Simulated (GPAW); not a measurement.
**Ge: relaxation of cell and atoms with PBEsol+D3**

Ge:

```
Ge
1.0
     1.48805   -2.59469    0.00000
     1.48805    2.59469    0.00000
     0.00000    0.00000    4.72760
Ge
2
Direct
  0.33345 0.66655 0.25000
  0.66655 0.33345 0.75000
```

This isn't the form of Ge at room conditions, which is diamond.

```
Program             : GPAW 26.7.0
Task                : relaxation of cell and atoms
Functional          : PBEsol
Dispersion          : D3
Potentials or basis : PAW data sets generated in the run's folder for this functional
Cutoff              : 600 eV
Basis               : pw
k mesh              : 10 × 10 × 6
Occupations         : fermi-dirac, width 0.05 eV
Spin                : no spin polarisation
Maxiter             : 150
Optimizer           : BFGS
Fmax                : 0.02 eV/Å
Max steps           : 60
Convergence         : density=1e-05 forces=0.0001
```

The relaxed volume is 17.92 Å³/atom, the relaxed cell is a = 2.956 Å, b = 2.956 Å, c = 4.786 Å, α = 90.00°, β = 90.00°, γ = 121.05° and the space group after relaxing (to 0.05 Å) is Cmcm (No. 63). The energy gained by relaxing is 5.1 meV/atom. The ionic steps are 10. The pressure after relaxing is -0.2 GPa and the largest force after relaxing is 0.009 eV/Å. The band gap on the k mesh is none (metal or under the smearing width) and the dispersion energy per atom is -0.151 eV.

Forces in eV/Å, atoms in the order of the input:
```
Ge   0.000 -0.009  0.000
Ge   0.000  0.009  0.000
```

The path:
| step | energy change (eV) | largest force (eV/Å) | pressure (GPa) | volume (Å³) |
| --- | --- | --- | --- | --- |
| 1 | 0.0000 | 0.0001 | -1.36 | 36.51 |
| 2 | -0.0015 | 0.0001 | -1.12 | 36.39 |
| 3 | -0.0072 | 0.0038 | 0.52 | 35.59 |
| 4 | -0.0078 | 0.0048 | 0.57 | 35.56 |
| 5 | -0.0093 | 0.0076 | 0.35 | 35.61 |
| 6 | -0.0096 | 0.0075 | 0.10 | 35.72 |
| 7 | -0.0097 | 0.0075 | -0.05 | 35.79 |
| 8 | -0.0098 | 0.0077 | -0.10 | 35.81 |
| 9 | -0.0101 | 0.0085 | -0.21 | 35.85 |
| 10 | -0.0102 | 0.0090 | -0.17 | 35.83 |

Final structure:
```
Ge
1.0
     1.45454   -2.57364    0.00000
     1.45454    2.57364    0.00000
     0.00000    0.00000    4.78588
Ge
2
Direct
  0.33401 0.66599 0.25000
  0.66599 0.33401 0.75000
```

Levels at points of the mesh, in eV from the Fermi level:
```tsv
k point	band 1	band 2	band 3	band 4	band 5	band 6	band 7
(0.00, 0.00, 0.00)	-13.57	-7.93	-5.80	6.95	7.36	8.94	9.34
(0.00, 0.00, 0.50)	-11.94	-11.94	1.39	1.39	8.06	8.06	8.45
(0.50, 0.00, 0.00)	-8.37	-7.11	-2.44	-1.57	-0.91	1.36	2.61
(0.50, 0.00, 0.50)	-6.94	-6.94	-5.07	-5.07	4.22	4.22	4.95
(0.50, 0.50, 0.00)	-8.60	-7.27	-2.58	-1.66	-1.11	1.22	3.12
(0.50, 0.50, 0.50)	-7.19	-7.19	-5.15	-5.15	4.73	4.73	4.95
```

It took 5.3 min on 1 thread of Arm Neoverse V1, with other jobs on the host, peak memory 0.46 GiB.

Caveat: the real-space grid changes only in steps as the cell moves; pairwise dispersion overbinds metals, which lowers pressure and volume.
